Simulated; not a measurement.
A run of the program:

Contents of input.yaml:

```yaml
crystal:
  lattice:
    - [4.098, 0.0, 0.0]
    - [0.0, 4.098, 0.0]
    - [0.0, 0.0, 4.098]
  atoms:
    - { symbol: Au, position: [0.0, 0.0, 0.0] }
    - { symbol: Rb, position: [0.5, 0.5, 0.5] }
kpoints:
  mp_grid: { grid: [7, 7, 7] }
  band_path:
    path:
      - [0.0, 0.0, 0.0]
      - [0.0, 0.5, 0.0]
      - [0.5, 0.5, 0.0]
      - [0.0, 0.0, 0.0]
      - [0.5, 0.5, 0.5]
      - [0.0, 0.5, 0.0]
    npoints: 10
scf:
  occupations: { method: fermi_dirac, width: 0.05 }
hamiltonian:
  xc: r2scan
  pseudopotentials: { kind: all_electron, lapw: { basis_error: 0.001 } }
output:
  forces: true
  stress: true
  eigenvalues: true
```

Potentials or basis: all-electron LAPW, scalar-relativistic.

Run with:

```sh
$ dft run input.yaml --threads 1 --pin off --max-ram 3072MiB --backend cpu --events-out ev --progress --plain --runs-dir out
```

Hardware: 1 thread of AMD EPYC 7571 (shared host).

Estimate the wall time of this run.

Wall time 32 s on 1 thread of AMD EPYC 7571 (shared host), peak memory 0.4 GiB. Counts: scf iterations 10, plane waves 251, k points 20, bands 35.
